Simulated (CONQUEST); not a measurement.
The system is CdTe.

```
CELL_PARAMETERS angstrom
4.53255 0.00000 0.00000
0.00000 4.53255 0.00000
0.00000 0.00000 6.41000
ATOMIC_POSITIONS crystal
Te 0.49310 0.00097 0.74204
Te 0.99310 0.50097 0.24204
Cd 0.49575 0.50158 0.50336
Cd 0.99575 0.00158 0.00336
```

The cell isn't the ideal one: atoms moved at random, drawn with an rms of 0.05 Å.

Base run:

- Program: CONQUEST 1.3
- Functional: PBE
- Potentials or basis: PseudoDojo NC PBE, DZ, grid cutoff 120 Ha
- k mesh: 6 × 6 × 4
- Occupations: fermi-dirac, width 0.05 eV
- Spin: no spin polarisation

Its results: band gap on the k mesh 0.66 eV; pressure 6.8 GPa; largest force 0.457 eV/Å.

Question: The run is repeated on the same cell with these changes: potentials or basis from PseudoDojo NC PBE, DZ, grid cutoff 120 Ha to PseudoDojo NC PBE, DZP, grid cutoff 120 Ha. What comes out?

Answer: Band gap on the k mesh 1.02 eV; pressure 5.0 GPa; largest force 0.430 eV/Å.

Caveats: spin-orbit coupling is left out, which moves the levels of the heavy elements; the basis of atomic orbitals isn't converged, which shifts pressures, moduli and gaps; the atomic basis is small (some runs).

A k mesh can miss the band edges.

Of two timed runs behind this (PBE single point), the shorter took 28 s of wall time and the longer 41 s, on one thread of Intel Xeon Platinum 8375C (Ice Lake). Launch command: `Conquest`. The hosts were shared, so the times are rough.
